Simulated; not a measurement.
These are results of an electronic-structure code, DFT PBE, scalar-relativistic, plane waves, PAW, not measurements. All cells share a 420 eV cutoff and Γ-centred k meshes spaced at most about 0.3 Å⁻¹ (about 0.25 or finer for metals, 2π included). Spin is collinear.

All energies are static (0 K, no zero-point motion).

Two forms of FePt were relaxed alike.

A. (parallel moments up to 2.9 μB)

```
CELL_PARAMETERS angstrom
2.72917 0.00000 0.00000
-1.36459 2.36353 0.00000
0.00000 0.00000 4.37077
ATOMIC_POSITIONS crystal
Fe 0.00000 0.00000 0.00000
Pt 0.33333 0.66667 0.50000
```

B. (parallel moments up to 3.1 μB)

```
CELL_PARAMETERS angstrom
3.05928 0.00000 0.00000
0.00000 3.05928 0.00000
0.00000 0.00000 3.05928
ATOMIC_POSITIONS crystal
Fe 0.00000 0.00000 0.00000
Pt 0.50000 0.50000 0.50000
```

Task: Which is lower in energy, and by how much?

Result: A is lower, by 51 meV/atom. A has Fe and Pt ordered on hcp sites, space group P-6m2 (No. 187), 14.1 Å³/atom and no gap on its mesh; B has the caesium chloride type, space group Pm-3m (No. 221), 14.3 Å³/atom and no gap. Counting all near atoms (those within 1.25 times the shortest distance at each site; a plus sign parts nearer from farther groups), A has Fe 12, Pt 12 and B has Fe 8+6, Pt 8+6. In A, Fe is surrounded by 6 Pt at 2.69 Å and 6 Fe at 2.73 Å; Pt has 6 Fe at 2.69 Å and 6 Pt at 2.73 Å. In B, Fe is surrounded by 8 Pt at 2.65 Å and 6 Fe at 3.06 Å; Pt is surrounded by 8 Fe at 2.65 Å and 6 Pt at 3.06 Å. Both come from invented guesses. The lowest form computed isn't among them: it has the CuAu (L1_0) type, space group P4/mmm (No. 123), 14.0 Å³/atom, is reached from a cell as deposited in COD and lies 121 meV/atom below the best shown.

Spin–orbit coupling, which can matter for Pt, is left out. Another magnetic order may lie lower. Cells relaxed within their symmetry can be saddle points. Some candidate types were left out of the draw beforehand, so a known form may be missing.
